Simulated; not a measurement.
# What settings do to one calculation: (001) superlattice of 2 and 2 atomic planes of zincblende CdTe and MgTe, in-plane a of CdTe, 4 atoms

unnamed code (PAW, plane waves), atoms fixed. The base input:

```yaml
crystal:
  lattice:
    - [3.244638, 3.244638, 0.000000]
    - [-3.244638, 3.244638, 0.000000]
    - [0.000000, 0.000000, 6.445118]
  atoms:
    - { symbol: Cd, position: [0.998432, 0.007849, 0.003346] }
    - { symbol: Te, position: [0.499504, 0.000602, 0.254327] }
    - { symbol: Te, position: [0.993995, 0.502195, 0.755529] }
    - { symbol: Mg, position: [0.496599, 0.496214, 0.501601] }
kpoints:
  mp_grid: { grid: [4, 4, 2] }
hamiltonian:
  xc: pbesol
scf:
  occupations: { method: fermi_dirac, width: 0.01 }
output:
  forces: true
  eigenvalues: true
  stress: true
  populations: true
```

Command:

```sh
dft run in.yaml --threads 7 --pin off --max-ram 13300MiB --runs-dir r --events-out ev --progress --plain
```

It converged in 7 iterations and 1.6 s of wall time on 7 threads of a Neoverse-V2 processor, on a host shared with other runs; peak host memory 0.68 GiB; largest force component 0.26 eV/Å, pressure -0.07 GPa. The cutoff was the default, 420 eV. The base isn't a converged reference: it has few k points, and its atoms are unrelaxed. Each run below changes the keys shown and caps the iterations.

```tsv
run	changed	ending	iterations	free energy less the base (meV per atom)	rms change of forces (eV/Å)	change of pressure (GPa)	wall time (s, shared host)
1	accuracy low (cutoff and grids as in the base), mixing algorithm anderson, mixing beta 0.03, max_iter 60	converged	13	0.0	0.000	0.00	1.7 CPU
2	n_extra_bands 60, occupations tetrahedron, max_iter 80, k points a 2×2×1 mesh centred on Γ	converged	7	195.0	0.124	1.09	0.6 CPU
3	initial_magnetization 8, max_iter 70	converged	15	0.0	0.000	0.00	4.4 CPU
4	dispersion d3bj, max_iter 2, occupations gaussian	not converged	–	–	–	–	–
5	width 1.0 eV, initial_magnetization 2, max_iter 90	converged	16	-391.6	0.037	2.48	5.8 CPU
6	xc pbe0, max_iter 90	converged	13	other zero	0.092	0.86	30 CPU
7	ecutrho_ratio 8, max_iter 9, dispersion rvv10	refused	–	–	–	–	–
8	dr2_threshold 0.0001, dispersion d4, max_iter 9	converged	5	other zero	0.002	-0.83	1.1 CPU
```

«Other zero»: another functional, charge or dispersion term moves the zero of energy, so the difference says nothing of accuracy.

Runs with exact exchange count the iterations of all their loops.

**Question.** Which changes leave the result alone, and which of the same physical model moves the forces most?

**Answer.** The forces move by under 0.002 eV/Å in runs 1, 3. Run 2 (n_extra_bands 60, occupations tetrahedron, max_iter 80, k points a 2×2×1 mesh centred on Γ) moves them most among the runs with the same functional, charge and dispersion term, by 0.124 eV/Å.

**Question.** Why did some runs give no result?

**Answer.** - run 4: did not converge after 2 iterations: dr2 = 3.17e-3 (threshold 1.00e-7), under the density mixer `msr1`, which `scf.mixing.algorithm: auto` chose by the deck's other keys (type `scf.mixing.algorithm: msr1` to keep it);
- run 7: inconsistent input (hamiltonian.dispersion, hamiltonian.xc): `dispersion: rvv10` has no transferable b for PBE exchange — Sabatini et al. (2013) fitted b=6.3 to rPW86, and the PBE refits of Peng & Perdew (2017) are task-dependent (b=6.6 S22 / b=10.0 layered). …
